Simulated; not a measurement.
BaO: single point with PBE

BaO:

```
Ba O
1.0
     3.81863    0.00000    0.00000
    -1.90932    3.30703    0.00000
     0.00000    0.00000    6.65420
Ba O
2 2
Direct
  0.66667 0.33333 0.75000
  0.33333 0.66667 0.25000
  0.00000 0.00000 0.00000
  0.00000 0.00000 0.50000
```

The cell comes from a database or a generator and needn't be the stable form of this composition.

- Program: an electronic-structure code
- Task: single point
- Functional: PBE
- Potentials or basis: all-electron LAPW, scalar-relativistic
- Cutoff: 196 eV (chosen from the basis error)
- Basis error allowed: 0.001 eV/atom
- k mesh: 8 × 8 × 4
- Occupations: fermi-dirac, width 0.05 eV
- Spin: no spin polarisation

```json
{"Pressure": "-0.3 GPa", "Band gap on the k mesh": "2.51 eV, indirect (least direct gap 2.56 eV)", "Loewdin charges": "Ba +1.71; O -1.33 e"}
```

Stress tensor (GPa, compression positive):
```
-0.29  0.00  0.00
 0.00 -0.29  0.00
 0.00  0.00 -0.37
```

Levels at points of the mesh, in eV from the valence-band top:
```tsv
k point	band 30	band 31	band 32	band 33	band 34	band 35	band 36	band 37	band 38	band 39
(0.00, 0.00, 0.00)	-0.94	-0.94	-0.86	-0.86	0.00	3.18	3.82	4.21	5.23	5.23
(0.00, 0.00, -0.50)	-1.21	-0.93	-0.93	-0.93	-0.93	4.02	4.02	5.57	5.57	6.06
(0.00, -0.50, 0.00)	-1.37	-1.08	-0.63	-0.26	-0.05	2.51	4.79	5.01	7.06	7.36
(0.00, -0.50, -0.50)	-1.06	-1.04	-1.04	-0.81	-0.81	3.76	3.76	5.43	5.43	8.10
```

It took 11 s on 2 threads of Arm Neoverse V2, with other jobs on the host, peak memory 0.38 GiB.

Caveat: the atomic charges don't sum to the cell's charge; spin-orbit coupling is left out, which moves the levels of the heavy elements. A k mesh can miss the band edges.
